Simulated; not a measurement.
A sublattice moved along a line in SiO2

Computed with an electronic-structure code, DFT PBEsol, scalar-relativistic, plane waves, PAW. The runs took a 420 eV cutoff, a Γ-centred 6×6×4 mesh and Gaussian smearing (0.05 eV). No spin polarisation. Energies are free energies at this smearing, counted from the undisturbed cell; pressure is positive in compression.

Reference structure (relaxed at this level):

```
Si O
1.0
     4.28475   -2.47374    0.00005
     4.28475    2.47374    0.00005
     0.00006    0.00000    5.44050
Si O
3 6
Direct
  0.47018 0.00011 0.16667
  0.52961 0.47039 0.50000
  0.99989 0.52982 0.83333
  0.26693 0.58758 0.71454
  0.85442 0.41260 0.61880
  0.58740 0.14558 0.38120
  0.14535 0.26716 0.04790
  0.41242 0.73307 0.28546
  0.73284 0.85465 0.95210
```

Every O atom is moved by x along the Cartesian unit vector (-0.435, 0.754, 0.492); the cell and all other atoms stay fixed.

| x (Å) | ΔE (meV/cell) | force along x on the moved atoms (eV/Å) | pressure (GPa) | gap on the mesh (eV) |
| --- | --- | --- | --- | --- |
| -0.5000 | 18166.4 | 95.04 | 50.3 | 4.17 |
| -0.3750 | 8845.3 | 56.55 | 27.0 | 4.86 |
| -0.2500 | ? | 30.74 | ? | 5.37 |
| -0.1250 | ? | ? | 2.8 | 5.65 |
| 0.0000 | 0.0 | 0.00 | 0.0 | 5.72 |
| 0.1250 | 811.0 | -13.32 | 2.8 | 5.65 |
| 0.2500 | 3499.7 | -30.74 | 11.5 | 5.37 |
| 0.3750 | 8844.6 | -56.54 | ? | ? |
| 0.4375 | 12904.4 | -73.95 | 37.7 | 4.53 |
| 0.5000 | 18164.4 | -95.02 | 50.3 | 4.17 |

(1) Give the withheld values.

## Answers

(1) ΔE (meV/cell) at x (Å) = -0.2500: 3499.9; pressure (GPa) at x (Å) = -0.2500: 11.5; ΔE (meV/cell) at x (Å) = -0.1250: 811.1; force along x on the moved atoms (eV/Å) at x (Å) = -0.1250: 13.32; pressure (GPa) at x (Å) = 0.3750: 27.0; gap on the mesh (eV) at x (Å) = 0.3750: 4.86.

Cost: 10 runs of about 7.6 core-minutes in all, on Intel Xeon Processor @ 2.50GHz (Skylake/Cascade Lake) (shared hosts).